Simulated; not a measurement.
## Relaxation of Li₂PbSiS₄, step by step

Computed with an electronic-structure code (plane waves, PAW, 420 eV cutoff): PBE, scalar-relativistic, no spin polarisation, Γ-centred 6×6×6 mesh, 0.05 eV Gaussian smearing. The datasets are the program's generated set soft_2.

The chain of runs began from a cell as deposited in COD, expanded in volume.

```yaml
crystal:
  lattice:
    - [-3.2579102162, 3.2579102162, 3.898975065]
    - [3.2579102162, -3.2579102162, 3.898975065]
    - [3.2579102162, 3.2579102162, -3.898975065]
  atoms:
    - { symbol: Li, position: [0.75, 0.25, 0.5] }
    - { symbol: Li, position: [0.25, 0.75, 0.5] }
    - { symbol: Si, position: [0.0, 0.0, 0.0] }
    - { symbol: Pb, position: [0.5, 0.5, 0.0] }
    - { symbol: S, position: [0.34781, 0.34781, 0.38182] }
    - { symbol: S, position: [0.65219, 0.03401, 0.0] }
    - { symbol: S, position: [0.96599, 0.96599, 0.61818] }
    - { symbol: S, position: [0.03401, 0.65219, 0.0] }
basis:
  ecutwfc: 420
  ecutrho_ratio: 4
kpoints:
  mp_grid: { grid: [6, 6, 6] }
hamiltonian:
  xc: pbe
scf:
  occupations: { method: gaussian, width: 0.05 }
output:
  forces: true
  stress: true
  eigenvalues: true
relax:
  f_tol: 0.01
  max_steps: 60
  cell: { stress_tol: 0.04 }
```

Launched as:
```sh
dft run input.yaml --threads 8 --pin off --max-ram 12288MiB --backend cpu --events-out ev --progress --plain --runs-dir out
```

Positions (Å) and forces (eV/Å) at the first step:

```xyz
8
Lattice="-3.258 3.258 3.899 3.258 -3.258 3.899 3.258 3.258 -3.899" Properties=species:S:1:pos:R:3:forces:R:3 pbc="T T T"
Li    0.000    3.258    1.949    0.000    0.000    0.000
Li    3.258    0.000    1.949    0.000    0.000    0.000
Si    0.000    0.000    0.000    0.000    0.000    0.000
Pb    0.000    0.000    3.899    0.000    0.000    0.000
S     1.244    1.244    1.223   -0.002   -0.002    0.064
S    -2.014    2.014    2.675   -0.002    0.002   -0.064
S     2.014    2.014    5.122    0.002    0.002    0.064
S     2.014   -2.014    2.675    0.002   -0.002   -0.064
```

**Question.** Where does the relaxation end?

**Answer.** After 4 further evaluations the energy is 0.5 meV/atom lower and the largest force component 0.001 eV/Å; space group I-42m.
```xyz
8
Lattice="-3.243 3.243 3.940 3.243 -3.243 3.940 3.243 3.243 -3.940" Properties=species:S:1:pos:R:3 pbc="T T T"
Li    0.000    3.243    1.970
Li    3.243    0.000    1.970
Si    0.000    0.000    0.000
Pb    0.000    0.000    3.940
S     1.238    1.238    1.239
S    -2.006    2.006    2.702
S     2.006    2.006    5.179
S     2.006   -2.006    2.702
```

The course:

```csv
step,E − E(end) (meV/atom),largest force component (eV/Å),P (GPa),a (Å),b (Å),c (Å),accepted
1,0.48,0.064,0.02,6.036,6.036,6.036,yes
2,0.11,0.026,-0.02,6.044,6.044,6.044,yes
3,0.04,0.008,0.00,6.044,6.044,6.044,yes
4,0.00,0.001,0.00,6.047,6.047,6.047,yes
5,0.00,0.001,0.00,6.047,6.047,6.047,yes
```

Late in the path the plane-wave basis is renewed for the changed cell, which shifts energy and pressure at the same geometry (Pulay error), so rows before the renewal hold an offset.

Step 2 in full:

```xyz
8
Lattice="-3.249 3.249 3.927 3.249 -3.249 3.927 3.249 3.249 -3.927" Properties=species:S:1:pos:R:3:forces:R:3 pbc="T T T"
Li    0.000    3.249    1.963    0.000    0.000    0.000
Li    3.249    0.000    1.963    0.000    0.000    0.000
Si    0.000    0.000    0.000    0.000    0.000    0.000
Pb    0.000    0.000    3.927    0.000    0.000    0.000
S     1.235    1.235    1.244    0.012    0.012   -0.026
S    -2.014    2.014    2.683    0.012   -0.012    0.026
S     2.014    2.014    5.171   -0.012   -0.012   -0.026
S     2.014   -2.014    2.683   -0.012    0.012    0.026
```

Cost: 10 s on 8 threads of Arm Neoverse V2 (shared host), peak memory 0.68 GiB.

 Spin–orbit coupling, which matters for such heavy elements, is left out.
